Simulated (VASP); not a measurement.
Crystal: ThP.

```
CELL_PARAMETERS angstrom
0.00000 2.91200 2.91200
2.91200 0.00000 2.91200
2.91200 2.91200 0.00000
ATOMIC_POSITIONS crystal
Th 0.50000 0.50000 0.50000
P 0.00000 0.00000 0.00000
```

| Quantity | Value |
| --- | --- |
| Program | VASP 6.6.1 |
| Task | relaxation of cell and atoms |
| Functional | r2SCAN |
| Potentials or basis | VASP PAW PBE potentials, release 64 (Th, P) |
| Cutoff | 600 eV |
| k mesh | 8 × 8 × 8 |
| Occupations | gaussian, width 0.05 eV |
| Spin | no spin polarisation |

At the start: pressure 2.7 GPa; volume 24.69 Å³/atom.

Q: Where does the relaxation end?

A: Over 3 steps the energy falls by 4.6 meV/atom and the volume is 25.26 Å³/atom (+2.3 %); space group Fm-3m (No. 225, to 0.05 Å).

The path:
| step | energy change (eV) | largest force (eV/Å) | pressure (GPa) | volume (Å³) |
| --- | --- | --- | --- | --- |
| 1 | 0.0000 | 0.0000 | 2.73 | 49.39 |
| 2 | 0.0165 | 0.0000 | -4.09 | 52.46 |
| 3 | -0.0093 | 0.0000 | -0.02 | 50.51 |

Final structure:
```
Th P
1.0
     0.00000    2.93397    2.93397
     2.93397    0.00000    2.93397
     2.93397    2.93397    0.00000
Th P
1 1
Direct
  0.50000 0.50000 0.50000
  0.00000 0.00000 0.00000
```

Caveat: the PAW data sets were made with another functional, which shifts forces and pressure a little.

Run time: the r2SCAN cell relaxation behind this (2 atoms in its input) took 2.7 min (wall time) on one MPI rank of Intel Xeon 6975P-C (Granite Rapids). Launch command: `mpirun -np 1 vasp_std > vasp.out`. The host was shared with other jobs.
